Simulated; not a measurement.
Write an ASE script for the program that does the following.

```
Task                : electron localisation function
Functional          : exchange-only PBE
Potentials or basis : built-in PAW earlier set
Cutoff              : 700 eV
Density cutoff      : 2800 eV
k mesh              : 8 × 8 × 8
Occupations         : fermi-dirac, width 0.025 eV
Spin                : non-collinear spin, ferromagnetic start
Starting moments    : [[0.6, 0.0, 0.0], [0.0, 0.0, 0.0]] μB
Driver              : chain
Conventional        : yes
```

The structure of ScCu lies in ScCu.cif:

```cif
data_ScCu
_cell_length_a 3.25600000
_cell_length_b 3.25600000
_cell_length_c 3.25600000
_cell_angle_alpha 90.00000000
_cell_angle_beta 90.00000000
_cell_angle_gamma 90.00000000
_space_group_name_H-M_alt 'Pm-3m'
_space_group_name_Hall '-P 4 2 3'
_space_group_IT_number 221
loop_
_space_group_symop_operation_xyz
'x,y,z'
'-x,-y,-z'
'-y,x,z'
'y,-x,-z'
'-x,-y,z'
'x,y,-z'
'y,-x,z'
'-y,x,-z'
'x,-y,-z'
'-x,y,z'
'-y,-x,-z'
'y,x,z'
'-x,y,-z'
'x,-y,z'
'y,x,-z'
'-y,-x,z'
'z,x,y'
'-z,-x,-y'
'z,-y,x'
'-z,y,-x'
'z,-x,-y'
'-z,x,y'
'z,y,-x'
'-z,-y,x'
'-z,x,-y'
'z,-x,y'
'-z,-y,-x'
'z,y,x'
'-z,-x,y'
'z,x,-y'
'-z,y,x'
'z,-y,-x'
'y,z,x'
'-y,-z,-x'
'x,z,-y'
'-x,-z,y'
'-y,z,-x'
'y,-z,x'
'-x,z,y'
'x,-z,-y'
'-y,-z,x'
'y,z,-x'
'-x,-z,-y'
'x,z,y'
'y,-z,-x'
'-y,z,x'
'x,-z,y'
'-x,z,-y'
loop_
_atom_site_label
_atom_site_type_symbol
_atom_site_symmetry_multiplicity
_atom_site_Wyckoff_symbol
_atom_site_fract_x
_atom_site_fract_y
_atom_site_fract_z
_atom_site_occupancy
Cu1 Cu 1 a 0.0000000000 0.0000000000 0.0000000000 1
Sc1 Sc 1 b 0.5000000000 0.5000000000 0.5000000000 1
```

One way to write it, as run:

run.py

```python
import json

import ase.io
import numpy as np

import dft as az

atoms = ase.io.read("ScCu.cif")
atoms.info.pop("occupancy", None)
atoms.set_initial_magnetic_moments([[0.6, 0.0, 0.0], [0.0, 0.0, 0.0]])

calculation = (
    az.Crystal.from_ase(atoms)
    .calculation()
    .kpoints(8, 8, 8)
    .functional(exchange="pbe", correlation="none")
    .pseudopotentials(kind="paw", source="dft")
    .spin("noncollinear", soc=False)
    .occupations(method="fermi_dirac", width=0.025)
    .density()
    .potential()
    .output_files(volumetric_format="npy")
    .electron_localization_function()
    .forces()
    .stress()
    .band_table(publish=True)
)
outcome = calculation.run(threads=2, events_out="events.jsonl")

report = outcome.report
for line in open("events.jsonl"):
    event = json.loads(line)
    if event["event"] == "scf_iter":
        d = event["data"]
        print(f"SCF {d['iter']:3d}  HF = {d['harris_foulkes_ev']:.6f} eV  dr2 = {d['dr2_ev']:.2e} eV")
    elif event["event"] in ("relax_step", "md_step"):
        d = event["data"]
        print(f"{event['event']} {d['step']:3d}  E = {d['lagrangian_ev']:.6f} eV")
np.set_printoptions(precision=5, suppress=True, linewidth=110)
print("converged:", report["converged"], "after", report["n_iterations"], "iterations")
print(f"free energy {report['free_energy_ev']:.6f} eV, Fermi level {report['fermi_energy_ev']:.4f} eV")
for key in ("band_edges_ev", "magnetization_mub", "site_moments_mub", "site_moments_nc_mub", "forces_ev_ang",
                "stress_gpa"):
    if report.get(key) is not None:
        print(key, np.array(report[key]), sep="\n")
```

Potentials or basis: built-in PAW earlier set.

Launch:

```bash
$ python run.py
```

It gave:

* Pressure: 11.6 GPa
* Band gap on the k mesh: none (metal or under the smearing width)
* Net moment: 0.00 μB per cell
* Absolute moment: 0.00 μB per cell

Caveat: the potentials were made for another functional, which shifts forces and pressure; the starting moments weren't kept.

Run time: 21 s on 2 threads of Arm Neoverse V1 (shared host), peak memory 0.63 GiB.
